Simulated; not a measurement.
## Calculated 2H nuclear quadrupole resonance for NaGaH8N2F6

Cell: a Materials Project structure (computed, not necessarily an observed phase).

```cif
data_NaGaH8N2F6
_symmetry_space_group_name_H-M 'Fm-3m'
_symmetry_Int_Tables_number 225
_cell_length_a 8.5713
_cell_length_b 8.5713
_cell_length_c 8.5713
_cell_angle_alpha 90.000
_cell_angle_beta 90.000
_cell_angle_gamma 90.000
loop_
_atom_site_label
_atom_site_type_symbol
_atom_site_symmetry_multiplicity
_atom_site_Wyckoff_symbol
_atom_site_fract_x
_atom_site_fract_y
_atom_site_fract_z
Na Na 4 b 0.5000 0.5000 0.5000
Ga Ga 4 a 0.0000 0.0000 0.0000
H H 32 f 0.3193 0.3193 0.1807
N N 8 c 0.2500 0.2500 0.2500
F F 24 e 0.5000 0.7753 0.5000
```

One atom of each set is listed; the run and its k-mesh use a cell of 18 atoms with edges of 6.06, 6.06, 6.06 Å.

All values are calculated (DFT, r2SCAN, plane waves and PAW, scalar-relativistic, 500 eV cutoff, Γ-centred 4×4×4 k-points, Fermi–Dirac smearing 0.02 eV), not measured.

2H: I = 1, Q = 2.858 mb (year-2017 value). Static lattice, zero field.

Task: The simulated lines lie at 0.158 MHz. What are |C_Q|, η and |V_zz| at H?

Result: For I = 1 the lines are ν± = (3/4)|C_Q|(1 ± η/3) and ν₀ = |C_Q|η/2. Here |C_Q| = 0.210 MHz, η = 0.00 and |V_zz| = 3.04 × 10²¹ V/m². The calculation gives V_zz positive; the lines don't show the sign. The site has 1 N at 1.03 Å; also 3 F at 2.22 Å.

An axis of threefold or higher order runs through H, so V_zz lies along it and η is zero.

The largest force is 0.5 eV/Å, so the atoms aren't at the calculated equilibrium and relaxing them would move these values. The lattice is static: at room temperature ammonium may turn and average the couplings of its hydrogen.

Run time: the run behind this (18 atoms in its input) needed 11 s (wall time) on one thread of AMD EPYC 7R13 (Zen 3). Command: `dft run input.yaml --threads 1 --pin off --max-ram 2560MiB --backend cpu --events-out ev --progress --plain --runs-dir out`. The host was shared, so the time is rough. The program was a development build.
